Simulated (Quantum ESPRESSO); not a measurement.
SnS2 (Berndtite-2T): phonons with LDA

SnS2 (Berndtite-2T):

```xyz
3
Lattice="3.6390 0.0000 0.0000 -1.8195 3.1515 0.0000 0.0000 0.0000 5.8680" Properties=species:S:1:pos:R:3 pbc="T T T"
Sn    0.0000    0.0000    0.0000
S     1.8195    1.0505    4.4010
S     0.0000    2.1010    1.4670
```

```yaml
Program: Quantum ESPRESSO 7.5
Task: phonons
Functional: LDA
Potentials_or_basis: PseudoDojo 0.4.1 SR LDA standard
Cutoff: 980 eV
Density_cutoff: 3918 eV
k_mesh: 6 × 6 × 4, shifted
Occupations: fermi-dirac, width 0.05 eV
Spin: no spin polarisation
Form_of_the_LDA_correlation: PW92
Mixing_beta: 0.5
Most_SCF_iterations: 120
SCF_threshold: 6e-10 Ry
```

```
Pressure after relaxing                                 : -0.6 GPa
Electronic dielectric tensor (diagonal)                 : 9.65, 9.65, 6.70
Born charges (mean of the diagonal)                     : Sn +3.92; S -2.03 e
Highest phonon frequency at Γ, LO-TO splitting left out : 337 cm⁻¹
Static dielectric tensor (diagonal)                     : 20.27, 20.27, 7.23
```

Forces in eV/Å, atoms in the order of the input:
```
Sn   0.000  0.000  0.000
S    0.000  0.000 -0.002
S    0.000  0.000  0.002
```

Stress tensor (GPa, compression positive):
```
-0.49  0.00  0.00
 0.00 -0.49  0.00
 0.00  0.00 -0.76
```

Final structure:
```
Sn S
1.0
     3.63900    0.00000    0.00000
    -1.81950    3.15147    0.00000
     0.00000    0.00000    5.86800
Sn S
1 2
Cartesian
  0.0000 0.0000 0.0000
  1.8195 1.0505 4.3999
  0.0000 2.1010 1.4681
```

Levels at points of the mesh, in eV from the valence-band top:
```tsv
k point	band 9	band 10	band 11	band 12	band 13	band 14	band 15	band 16	band 17	band 18
(0.00, 0.00, 0.12)	-0.59	-0.59	-0.27	-0.26	-0.26	2.09	3.56	5.32	5.32	8.89
```

Phonon frequencies in cm⁻¹ (negative: imaginary):
| q point | frequencies |
| --- | --- |
| (0.000, 0.000, 0.000) | -2 4 4 204 204 205 205 305 337 |

Electronic dielectric tensor:
```
9.65 0.00 0.00
0.00 9.65 0.00
0.00 0.00 6.70
```

Born effective charge tensors (e):
atom 1, Sn
```
4.95 0.00 0.00
0.00 4.95 0.00
0.00 0.00 1.86
```
atom 2, S
```
-2.59  0.00  0.00
 0.00 -2.59  0.00
 0.00  0.00 -0.93
```
atom 3, S
```
-2.59  0.00  0.00
 0.00 -2.59  0.00
 0.00  0.00 -0.93
```

Optical modes at Γ, degenerate ones joined, polar ones without the macroscopic field:
```csv
cm⁻¹,components,symmetry,active in,"IR intensity, summed ((D/Å)²/amu)"
204,2,Eu,IR,28.02
205,2,Eg,Raman,0.00
305,1,A1g,Raman,0.00
337,1,A2u,IR,1.92
```

Zone-centre frequencies without and with the macroscopic field along z (cm⁻¹):
```tsv
	optical modes in rising order
without	204 204 205 205 305 337
with the field	204 204 205 205 305 350
```

Static dielectric tensor, electrons and zone-centre modes:
```
20.27  0.00  0.00
 0.00 20.27  0.00
 0.00  0.00  7.23
```

Wall time 15 min on 1 thread of Arm Neoverse V1 (shared host), peak memory 0.09 GiB.

Caveat: the mesh is thin for the dielectric tensor, Born charges and intensities, which usually come out too large; the Born charges break their sum rule by 0.15 e, a sign of too thin a mesh.
